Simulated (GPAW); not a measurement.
Input of a GPAW 26.7.0 run:

File run.py:

```python
from ase import Atoms
from ase.eos import EquationOfState
from ase.io import Trajectory
from ase.units import GPa
from gpaw import GPAW, PW

atoms = Atoms(['Pd', 'Pd'],
              cell=[[2.7836650458, 0.0, 0.0],
                    [-1.3918325229, 2.4107246453, 0.0],
                    [0.0, 0.0, 4.628893]],
              scaled_positions=[[0.3333333333, 0.6666666667, 0.25],
                                [0.6666666667, 0.3333333333, 0.75]],
              pbc=True)

traj = Trajectory('eos.traj', 'w')
volumes, energies = [], []
for x in [0.94, 0.96, 0.98, 1.0, 1.02, 1.04, 1.06]:
    a = atoms.copy()
    a.set_cell(atoms.cell * x**(1 / 3), scale_atoms=True)
    calc = GPAW(mode=PW(600),
                xc='LDA',
                kpts={'size': (9, 9, 5), 'gamma': True},
                occupations={'name': 'fermi-dirac', 'width': 0.05},
                nbands=29,
                convergence={'density': 1e-05, 'energy': 1e-05},
                maxiter=150,
                txt=f'eos-{x:.2f}.txt')
    a.calc = calc
    energies.append(a.get_potential_energy(force_consistent=True))
    volumes.append(a.get_volume())
    p = -a.get_stress()[:3].mean() / GPa
    calc.write(f'eos-{x:.2f}.gpw')
    traj.write(a)
    print(f'{x:.2f} {volumes[-1]:10.4f} A^3 {energies[-1]:14.6f} eV {p:9.3f} GPa', flush=True)

v0, e0, B = EquationOfState(volumes, energies, eos='birchmurnaghan').fit()
print(f'V0 = {v0:.4f} A^3, E0 = {e0:.6f} eV, B0 = {B / GPa:.2f} GPa')
```

Potentials or basis: the program's PAW data sets (release 1.2.1) made for this functional, pw.

Run with:

```bash
$ OMP_NUM_THREADS=1 python run.py
```

(1) Estimate the bulk modulus at fixed shape and positions.

(2) Estimate the equilibrium volume.

Results:

(1) 224 GPa (rough).

(2) 14.22 Å³/atom (rough: see the caveat).

Caveat: the minimum lies near or beyond the end of the volumes run; the cell was scaled at fixed shape and fractional positions, which overstates the stiffness of a crystal with free parameters, most of all of layers and chains.

The LDA equation of state behind this (2 atoms in its input) needed 2.5 min of wall time on one thread of Arm Neoverse V1. The host was shared with other jobs.
